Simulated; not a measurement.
Wanted: the native input for a run.

```
Task                : single point
Functional          : PBE
Potentials or basis : all-electron LAPW, scalar-relativistic
Cutoff              : 247 eV (chosen from the basis error)
Basis error allowed : 0.001 eV/atom
k mesh              : 9 × 9 × 9
Occupations         : fermi-dirac, width 0.05 eV
Spin                : no spin polarisation
```

The system is AlIr.

```
Ir Al
1.0
     2.99455    0.00000    0.00000
     0.00000    2.99455    0.00000
     0.00000    0.00000    2.99455
Ir Al
1 1
Direct
  0.50000 0.50000 0.50000
  0.00000 0.00000 0.00000
```

The cell comes from a database or a generator and needn't be the stable form of this composition.

The input as run:

input.yaml

```yaml
crystal:
  lattice:
    - [2.99455485, 0.0, 0.0]
    - [0.0, 2.99455485, 0.0]
    - [0.0, 0.0, 2.99455485]
  atoms:
    - { symbol: Ir, position: [0.5, 0.5, 0.5] }
    - { symbol: Al, position: [0.0, 0.0, 0.0] }
kpoints:
  mp_grid: { grid: [9, 9, 9] }
scf:
  occupations: { method: fermi_dirac, width: 0.05 }
hamiltonian:
  xc: pbe
  pseudopotentials: { kind: all_electron, lapw: { basis_error: 0.001 } }
output:
  forces: true
  stress: true
  eigenvalues: true
  populations: true
```

Potentials or basis: all-electron LAPW, scalar-relativistic.

Launch:

```sh
$ dft run input.yaml --threads 1 --pin off --max-ram 3072MiB --backend cpu --events-out ev --progress --plain --runs-dir out
```

It gave:

```
Pressure               : 4.9 GPa
Band gap on the k mesh : none (metal or under the smearing width)
```

Wall time 5.4 s on 1 thread of Intel(R) Xeon(R) 6975P-C (Granite Rapids), on a shared host, peak memory 0.35 GiB.
